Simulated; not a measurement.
**A point defect in InP**

All numbers below come from DFT PBE, scalar-relativistic, plane waves, PAW. Settings: 420 eV cutoff, 2×2×2 k-mesh, shifted by half a step, Gaussian smearing of 0.01 eV, collinear spin in charge 0 alone.

Host crystal, relaxed:

```xyz
4
Lattice="4.2063 0.0000 0.0000 -2.1031 3.6427 0.0000 0.0000 0.0000 6.9051" Properties=species:S:1:pos:R:3 pbc="T T T"
In    2.1031    1.2142    3.4537
In    0.0000    2.4285    0.0012
P     2.1031    1.2142    6.0408
P     0.0000    2.4285    2.5882
```

Supercell of 36 atoms, rows in host cell vectors: 1 -1 1; 1 2 1; -2 -1 1. Atoms relax at the host's cell from a start displaced at random by 0.05 Å near the defect, so other minima may exist. The cell is small, so energies carry finite-size errors of tenths of an eV. The host's Kohn–Sham gap is 0.50 eV. Atoms are taken from and returned to the elements' standard states. Charged cells are corrected for image charges with the computed static dielectric tensor (mean 14.2) and aligned with the host's potential at far atoms (alignment terms reach 0.13 eV). No band-filling term is added, and the Fermi level counts from the host's valence band top.

Starting moments were lost in some runs.

The defect is a foreign atom on an In site at (0.667, 0.333, 0.500) of the host cell.

| charge | E_f at the valence band top (eV) | over the neutral state (eV) | moment (μB) | largest move (Å) | atoms near the site |
| --- | --- | --- | --- | --- | --- |
| +1 | 1.16 | 0.21 | 0.00 | 0.03 | 1 P at 2.55 Å, 3 P at 2.59 Å |
| 0 | 0.95 | 0.00 | 0.00 | 0.03 | 1 P at 2.57 Å, 3 P at 2.58 Å |
| -1 | 1.00 | 0.05 | 0.00 | 0.04 | 1 P at 2.57 Å, 3 P at 2.58 Å |

Among the charges computed the stable one is 0 at the valence band top, changing to -1 at 0.05 eV. In charge +1 the extra carrier would gain by moving to a band edge of the host, so it isn't bound in the gap. In charge +1, 0 the cell has partly filled bands: a level of the defect may be part filled, the carrier may sit in the host's bands, or levels may cross between the k points, so transitions that involve it are doubtful.

**Question.** Which element is it? Judge by the nearest distance in charge 0 and covalent radii.
A. S
B. Sr
C. Cd
D. Ba
E. K

**Answer.** C. The nearest neighbour is P at 2.57 Å, and the summed covalent radii with P are 3.22 Å for Ba, 2.51 Å for Cd, 3.10 Å for K, 2.12 Å for S, 3.02 Å for Sr, so Cd fits best. Bonds can miss such sums by a tenth of an ångström or more.

This wurtzite form isn't the usual stable structure of the compound.

Run times: 7 of the runs behind this needed 5.6 s to 5.1 min of wall time each (median 31 s), on 1 to 4 threads of AMD EPYC 7R43 (Zen 3) or Intel Xeon Platinum 8175M (Skylake/Cascade Lake), where recorded. Among them: PBE single point, 18 s on 4 threads; PBE relaxation (3 runs), 90 s to 5.1 min each on 4 threads. Launch command of the longest: `dft run input.yaml --threads 4 --pin off --max-ram 10240MiB --backend cpu --events-out ev --progress --plain --runs-dir out`. The times give a sense of scale, and aren't a controlled comparison. Some machines were shared with other jobs. The program was a development build.
